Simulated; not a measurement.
LuC2 under changes of volume

One of the cells (12.838 Å³/atom); the others are scaled copies at fixed shape and fractional positions:

```
CELL_PARAMETERS angstrom
-1.78296 1.78296 3.02895
1.78296 -1.78296 3.02895
1.78296 1.78296 -3.02895
ATOMIC_POSITIONS crystal
Lu 0.00000 0.00000 0.00000
C 0.39206 0.39206 0.00000
C 0.60794 0.60794 0.00000
```

The cell comes from a database or a generator and needn't be the stable form of this composition.

```yaml
Program: an electronic-structure code
Functional: PBEsol
Potentials_or_basis: built-in PAW
Cutoff: "420 eV (not typed: the program's choice for these potentials)"
k_mesh: 10 × 10 × 10
Occupations: fermi-dirac, width 0.05 eV
Spin: no spin polarisation
```

```csv
volume (Å³/atom),energy over the lowest point (meV/atom),pressure (GPa),largest force (eV/Å)
12.068,5.34,5.3,1.354
12.325,0.00,1.5,0.876
12.582,0.46,-2.0,0.429
12.838,6.19,-5.1,0.011
13.095,16.69,-7.9,0.381
13.352,?,?,?
13.609,50.13,-12.8,1.091
```

**Question.** What does the run at 13.352 Å³/atom give?

**Answer.** Energy over the lowest point 31.45 meV/atom; pressure -10.5 GPa; largest force 0.747 eV/Å.

Worked out: A Birch-Murnaghan fit of order 3 (a polynomial in V^(-2/3)) to the other rows has its minimum at 12.43 Å³/atom with B0 = V·E''(V) = 169 GPa and B' = 4.0 at fixed shape and positions, which overstates the stiffness. It gives 31.47 meV/atom at 13.352 Å³/atom, against the run's 31.45, and -dE/dV = -10.5 GPa, against -10.5.

Energies are extrapolated to zero smearing.

Caveats: the PAW data sets come from PBE, with cores solved anew for the run's functional, which leaves a small shift of forces and pressure; forces of over 1 eV/Å show positions far from the minimum, so gaps and moduli don't describe the material at rest (some runs).

Timing: 7 timed runs behind this (PBEsol single point; inputs of 3 atoms) took 2.4 to 3.7 s of wall time each (median 2.6 s), on 2 threads of AMD EPYC 7R43 (Zen 3). Launch command: `dft run input.yaml --threads 2 --pin off --max-ram 5632MiB --backend cpu --events-out ev --progress --plain --runs-dir out`. The hosts were shared with other jobs. The program was a development build.
